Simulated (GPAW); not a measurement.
## TiPd: relaxation of cell and atoms with PBEsol

The system is TiPd.

```
Pd Ti
1.0
     3.18000    0.00000    0.00000
     0.00000    3.18000    0.00000
     0.00000    0.00000    3.18000
Pd Ti
1 1
Direct
  0.00000 0.00000 0.00000
  0.50000 0.50000 0.50000
```

```yaml
Program: GPAW 26.7.0
Task: relaxation of cell and atoms
Functional: PBEsol
Potentials_or_basis: PAW data sets generated in the run's folder for this functional
Cutoff: 600 eV
Basis: pw
k_mesh: 8 × 8 × 8
Occupations: fermi-dirac, width 0.05 eV
Spin: no spin polarisation
Target_pressure: 10 GPa
Maxiter: 150
Optimizer: BFGS
Fmax: 0.02 eV/Å
Max_steps: 60
Target_pressure: 10 GPa
Convergence: density=1e-05 forces=0.0001
```

```
Relaxed volume                                         : 14.62 Å³/atom
Relaxed cell                                           : a = 3.081 Å, b = 3.081 Å, c = 3.081 Å, α = 90.00°, β = 90.00°, γ = 90.00°
Space group after relaxing (to 0.05 Å)                 : Pm-3m (No. 221)
Energy change on relaxing (the enthalpy is what falls) : +12.1 meV/atom
Ionic steps                                            : 4
Pressure after relaxing                                : 9.9 GPa
Band gap on the k mesh                                 : none (metal or under the smearing width)
```

Step by step:
| step | energy change (eV) | largest force (eV/Å) | pressure (GPa) | volume (Å³) |
| --- | --- | --- | --- | --- |
| 1 | 0.0000 | 0.0000 | -6.81 | 32.16 |
| 2 | -0.0260 | 0.0000 | -1.30 | 31.02 |
| 3 | 0.0397 | 0.0000 | 11.55 | 29.02 |
| 4 | 0.0241 | 0.0000 | 9.89 | 29.24 |

Final structure:
```
Pd Ti
1.0
     3.08069    0.00000    0.00000
     0.00000    3.08069    0.00000
     0.00000    0.00000    3.08069
Pd Ti
1 1
Direct
  0.00000 0.00000 0.00000
  0.50000 0.50000 0.50000
```

Levels at points of the mesh, in eV from the Fermi level:
| k point | band 11 | band 12 | band 13 | band 14 | band 15 | band 16 | band 17 | band 18 |
| --- | --- | --- | --- | --- | --- | --- | --- | --- |
| (0.00, 0.00, 0.00) | -3.30 | -3.30 | -3.30 | 0.52 | 0.52 | 2.45 | 2.45 | 2.45 |
| (0.50, 0.00, 0.00) | -3.63 | -3.63 | -2.85 | -1.05 | -0.47 | 0.39 | 0.39 | 1.73 |
| (0.50, 0.50, 0.00) | -4.38 | -2.07 | -0.73 | 0.50 | 0.50 | 1.01 | 2.51 | 2.51 |
| (0.50, 0.50, 0.50) | -2.02 | -2.02 | -1.92 | -1.92 | -1.92 | 2.66 | 2.66 | 7.48 |

Run time: 90 s on 1 thread of Arm Neoverse V1, with other jobs on the host, peak memory 0.22 GiB.

Caveat: the real-space grid changes only in steps as the cell moves.
